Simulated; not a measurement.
A plane-wave DFT run (scalar-relativistic PAW potentials unless the input names others): input and command.

```yaml
crystal:
  lattice:
    - [2.8004162579, 0.0, 0.0]
    - [0.0, 2.8004162579, 0.0]
    - [0.0, 0.0, 26.0010406447]
  atoms:
    - { symbol: Fe, position: [0.5, 0.5, 0.3269099924], spin: 3.21 }
    - { symbol: Co, position: [0.0, 0.0, 0.3807619958], spin: 1.97 }
    - { symbol: Fe, position: [0.5, 0.5, 0.4346139992], spin: 2.99 }
    - { symbol: Co, position: [0.0, 0.0, 0.48745111], spin: 1.94 }
    - { symbol: Fe, position: [0.5, 0.5, 0.5438155382], spin: 2.86 }
    - { symbol: Co, position: [0.0, 0.0, 0.5914735573], spin: 2.01 }
    - { symbol: H, position: [0.3333333333, 0.3333333333, 0.6002548274], spin: 1.0 }
basis:
  ecutwfc: 420
  ecutrho_ratio: 8
kpoints:
  mp_grid: { grid: [10, 10, 1] }
hamiltonian:
  xc: pbesol
scf:
  occupations: { method: gaussian, width: 0.1 }
  algorithm: density_mixing
  mixing: { preconditioner: kerker_dos }
output:
  forces: true
  eigenvalues: true
  stress: true
magnetization:
  spin_polarized: true
efield:
  axis: 3
  dipole_correction: true
  ramp_width: 0.04
```

```bash
dft run input.yaml --threads 4 --pin off --max-ram 10240MiB --backend cpu --events-out ev --progress --plain --runs-dir out
```

Abridged log:
```
Basis set: ecut = 420 eV, 4051 PW (Γ), exchange–correlation on 54×54×500 points (8 copies of the dense FFT grid, shifted against one another)
Bands: 70, of which v1, the nominal top of the filled ones, is band 50 counted from 1 (49 counted from 0)
Symmetry: 2 space group operations
k-points: 31 of 100 (time reversal used)
SCF iter   1: F=—  HF=-28635.876571 eV  |F-HF|=—  |Δ(HF+E_count)|=         —  Δρ=4.99e-2 (↑2.95e-2 ↓4.99e-2) dr2=1.59e1  dr2_m=1.05e0  M=14.008 μB ∫|m|=14.164 μB  β_m=1.00  ethr=3.10e-3  p=0.000 e·Å  D=5.33e-7 V/Å  ΔV_dip= 0.00 eV  dr2_dipole=2.59e-1  V_vac-E_F(+/−)=7.18/7.18 eV  ⟨swp⟩=11.9  Hψ=25913  notcnv=0  defer=115
Mixer restart at iter 1: flushing history
efield: sawtooth ramp at fractional position 0.9436 (placed from the atoms, in the widest stretch of the axis that holds none; the zero of the levels goes with the place), width 0.0400; the density the first Hamiltonian is built on has a dipole p = 0.000 e·Å; the dipole correction subtracts the counter field D = 5.33e-7 V/Å, which shifts the + side's vacuum level by  0.00 eV against the − side's; the planar-averaged density in the ramp window peaks in size at 2.2e-6 e/Å³
SCF iter   2: F=—  HF=-28635.571578 eV  |F-HF|=—  |Δ(HF+E_count)|=   3.05e-1  Δρ=1.95e-2 (↑1.17e-2 ↓1.95e-2) dr2=1.22e1  dr2_m=1.33e-1  M=13.885 μB ∫|m|=14.301 μB  β_m=1.00  ethr=3.10e-3  p= 0.000 e·Å  D=-8.38e-7 V/Å  ΔV_dip=0.00 eV  dr2_dipole=8.54e-1  V_vac-E_F(+/−)=7.89/7.89 eV  ⟨swp⟩=2.9  Hψ=8246  notcnv=0  defer=544  κ⁻¹=1.0e0(r=1)
SCF iter   3: F=—  HF=-28636.673745 eV  |F-HF|=—  |Δ(HF+E_count)|=    1.10e0  Δρ=1.13e-2 (↑9.70e-3 ↓1.13e-2) dr2=9.10e0  dr2_m=1.42e-2  M=13.848 μB ∫|m|=14.316 μB  β_m=1.00  ethr=3.10e-3  p= 0.000 e·Å  D=-1.72e-6 V/Å  ΔV_dip=0.00 eV  dr2_dipole=5.97e-1  V_vac-E_F(+/−)=8.09/8.09 eV  ⟨swp⟩=2.1  Hψ=5541  notcnv=0  defer=548  κ⁻¹=8.8e-2(r=2)
SCF iter   4: F=—  HF=-28638.631199 eV  |F-HF|=—  |Δ(HF+E_count)|=    1.96e0  Δρ=7.68e-3 (↑3.99e-3 ↓7.68e-3) dr2=2.53e0  dr2_m=1.83e-2  M=13.483 μB ∫|m|=14.031 μB  β_m=1.00  ethr=3.10e-3  p= 0.000 e·Å  D=-7.22e-6 V/Å  ΔV_dip=0.00 eV  dr2_dipole=2.84e-2  V_vac-E_F(+/−)=8.42/8.42 eV  ⟨swp⟩=3.0  Hψ=7302  notcnv=0  defer=553  κ⁻¹=1.4e-2(r=3)
SCF iter   5: F=—  HF=-28638.367785 eV  |F-HF|=—  |Δ(HF+E_count)|=   2.63e-1  Δρ=5.72e-3 (↑5.72e-3 ↓4.95e-3) dr2=1.06e0  dr2_m=8.01e-3  M=13.252 μB ∫|m|=13.841 μB  β_m=1.00  ethr=2.53e-3  p= 0.000 e·Å  D=-1.49e-5 V/Å  ΔV_dip=0.00 eV  dr2_dipole=5.27e-3  V_vac-E_F(+/−)=8.44/8.44 eV  ⟨swp⟩=2.4  Hψ=5967  notcnv=0  defer=537  κ⁻¹=4.7e-3(r=4)
SCF iter   6: F=—  HF=-28638.335734 eV  |F-HF|=—  |Δ(HF+E_count)|=   3.21e-2  Δρ=4.89e-3 (↑3.93e-3 ↓4.89e-3) dr2=8.13e-1  dr2_m=2.54e-3  M=13.295 μB ∫|m|=13.880 μB  β_m=1.00  ethr=1.06e-3  p= 0.000 e·Å  D=-2.52e-5 V/Å  ΔV_dip=0.00 eV  dr2_dipole=5.68e-2  V_vac-E_F(+/−)=8.24/8.24 eV  ⟨swp⟩=2.2  Hψ=5538  notcnv=0  defer=537  κ⁻¹=4.0e-3(r=5)
SCF iter   7: F=—  HF=-28638.377437 eV  |F-HF|=—  |Δ(HF+E_count)|=   4.17e-2  Δρ=4.62e-3 (↑4.62e-3 ↓3.22e-3) dr2=6.63e-1  dr2_m=3.88e-3  M=13.348 μB ∫|m|=13.942 μB  β_m=1.00  ethr=8.13e-4  p= 0.000 e·Å  D=-3.95e-5 V/Å  ΔV_dip=0.00 eV  dr2_dipole=4.27e-2  V_vac-E_F(+/−)=8.07/8.06 eV  ⟨swp⟩=2.6  Hψ=5953  notcnv=0  defer=540  κ⁻¹=2.2e-3(r=6)
SCF iter   8: F=—  HF=-28638.298619 eV  |F-HF|=—  |Δ(HF+E_count)|=   7.88e-2  Δρ=3.36e-3 (↑3.01e-3 ↓3.36e-3) dr2=3.72e-1  dr2_m=1.61e-3  M=13.344 μB ∫|m|=13.936 μB  β_m=1.00  ethr=6.63e-4  p= 0.000 e·Å  D=-8.38e-5 V/Å  ΔV_dip=0.00 eV  dr2_dipole=4.65e-3  V_vac-E_F(+/−)=7.83/7.83 eV  ⟨swp⟩=2.3  Hψ=5646  notcnv=0  defer=536  κ⁻¹=5.6e-4(r=7)
   ...
SCF iter  93: F=—  HF=-28638.232079 eV  |F-HF|=—  |Δ(HF+E_count)|=   5.26e-6  Δρ=8.92e-6 (↑6.93e-6 ↓8.92e-6) dr2=2.65e-6  dr2_m=9.84e-9  M=13.366 μB ∫|m|=13.951 μB  β_m=1.00  ethr=3.65e-9  p=-0.012 e·Å  D=-1.02e-2 V/Å  ΔV_dip=0.27 eV  dr2_dipole=4.83e-7  V_vac-E_F(+/−)=4.32/4.05 eV  ⟨swp⟩=1.8  Hψ=4613  notcnv=0  defer=538  κ⁻¹=7.9e-4(r=8)
SCF iter  94: F=—  HF=-28638.232080 eV  |F-HF|=—  |Δ(HF+E_count)|=   1.43e-6  Δρ=7.72e-6 (↑6.29e-6 ↓7.72e-6) dr2=2.38e-6  dr2_m=4.07e-9  M=13.366 μB ∫|m|=13.951 μB  β_m=1.00  ethr=2.65e-9  p=-0.012 e·Å  D=-1.03e-2 V/Å  ΔV_dip=0.27 eV  dr2_dipole=2.33e-7  V_vac-E_F(+/−)=4.32/4.05 eV  ⟨swp⟩=1.5  Hψ=4539  notcnv=0  defer=538  κ⁻¹=2.5e-3(r=8)
SCF iter  95: F=—  HF=-28638.232078 eV  |F-HF|=—  |Δ(HF+E_count)|=   2.58e-6  Δρ=5.75e-6 (↑4.90e-6 ↓5.75e-6) dr2=1.48e-6  dr2_m=9.25e-9  M=13.366 μB ∫|m|=13.951 μB  β_m=1.00  ethr=2.38e-9  p=-0.012 e·Å  D=-1.03e-2 V/Å  ΔV_dip=0.27 eV  dr2_dipole=5.01e-8  V_vac-E_F(+/−)=4.33/4.06 eV  ⟨swp⟩=2.3  Hψ=5401  notcnv=0  defer=538  κ⁻¹=7.8e-4(r=8)
SCF iter  96: F=—  HF=-28638.232073 eV  |F-HF|=—  |Δ(HF+E_count)|=   4.89e-6  Δρ=5.60e-6 (↑5.24e-6 ↓5.60e-6) dr2=1.40e-6  dr2_m=5.35e-9  M=13.366 μB ∫|m|=13.951 μB  β_m=1.00  ethr=1.48e-9  p=-0.012 e·Å  D=-1.04e-2 V/Å  ΔV_dip=0.27 eV  dr2_dipole=2.73e-9  V_vac-E_F(+/−)=4.33/4.06 eV  ⟨swp⟩=2.0  Hψ=4973  notcnv=0  defer=538  κ⁻¹=1.2e-3(r=8)
SCF iter  97: F=—  HF=-28638.232074 eV  |F-HF|=—  |Δ(HF+E_count)|=   1.60e-6  Δρ=4.69e-6 (↑4.42e-6 ↓4.69e-6) dr2=1.54e-6  dr2_m=3.48e-9  M=13.366 μB ∫|m|=13.951 μB  β_m=1.00  ethr=1.40e-9  p=-0.012 e·Å  D=-1.03e-2 V/Å  ΔV_dip=0.27 eV  dr2_dipole=8.97e-10  V_vac-E_F(+/−)=4.33/4.06 eV  ⟨swp⟩=1.6  Hψ=4581  notcnv=0  defer=538  κ⁻¹=1.1e-3(r=8)
SCF iter  98: F=—  HF=-28638.232074 eV  |F-HF|=—  |Δ(HF+E_count)|=   2.70e-8  Δρ=4.83e-6 (↑4.68e-6 ↓4.83e-6) dr2=1.56e-6  dr2_m=4.27e-9  M=13.366 μB ∫|m|=13.951 μB  β_m=1.00  ethr=1.40e-9  p=-0.012 e·Å  D=-1.03e-2 V/Å  ΔV_dip=0.27 eV  dr2_dipole=3.09e-9  V_vac-E_F(+/−)=4.33/4.06 eV  ⟨swp⟩=12.0  Hψ=18439  notcnv=0  κ⁻¹=4.8e-4(r=8)
SCF iter  99: F=—  HF=-28638.232075 eV  |F-HF|=—  |Δ(HF+E_count)|=   4.79e-7  Δρ=4.25e-6 (↑4.25e-6 ↓4.03e-6) dr2=1.53e-6  dr2_m=2.57e-9  M=13.366 μB ∫|m|=13.951 μB  β_m=1.00  ethr=1.40e-9  p=-0.012 e·Å  D=-1.03e-2 V/Å  ΔV_dip=0.27 eV  dr2_dipole=2.54e-10  V_vac-E_F(+/−)=4.33/4.06 eV  ⟨swp⟩=6.8  Hψ=13067  notcnv=0  κ⁻¹=5.1e-4(r=8)
SCF iter 100: F=—  HF=-28638.232076 eV  |F-HF|=—  |Δ(HF+E_count)|=   5.99e-7  Δρ=4.18e-6 (↑4.18e-6 ↓3.97e-6) dr2=1.52e-6  dr2_m=2.53e-9  M=13.366 μB ∫|m|=13.951 μB  β_m=1.00  ethr=1.40e-9  p=-0.012 e·Å  D=-1.03e-2 V/Å  ΔV_dip=0.27 eV  dr2_dipole=8.62e-12  V_vac-E_F(+/−)=4.33/4.06 eV  ⟨swp⟩=6.6  Hψ=12676  notcnv=0  κ⁻¹=2.0e-4(r=8)
Error: did not converge after 100 iterations: dr2 = 1.52e-6 (threshold 1.00e-7), under the density mixer `broyden`, which `scf.mixing.algorithm: auto` chose by the deck's other keys (type `scf.mixing.algorithm: broyden` to keep it); raise `scf.max_iter`, which need not help a stalled SCF, or adjust the mixing (`scf.mixing`) or, under a smearing, its width (`scf.occupations.width`, in either direction: another width is another result); this SCF holds its density and magnetisation to the symmetry operations that it keeps, and cannot end on a state that breaks one of them: if the state sought bre ...
```

Apart from outputs and empty bands, the input differs from a reference run on usual settings in basis.ecutrho_ratio: not typed → 8; scf.algorithm: not typed → "density_mixing"; scf.mixing.preconditioner: not typed → "kerker_dos". The reference, at the same geometry (not necessarily relaxed), gave pressure 0.87 GPa (averaged over a cell that holds vacuum), largest force 4.446 eV/Å, no gap on the mesh. This run stopped without converging.

The run took 2.7 min on 4 threads of Arm Neoverse V2, on a shared host, peak memory 1.1 GiB.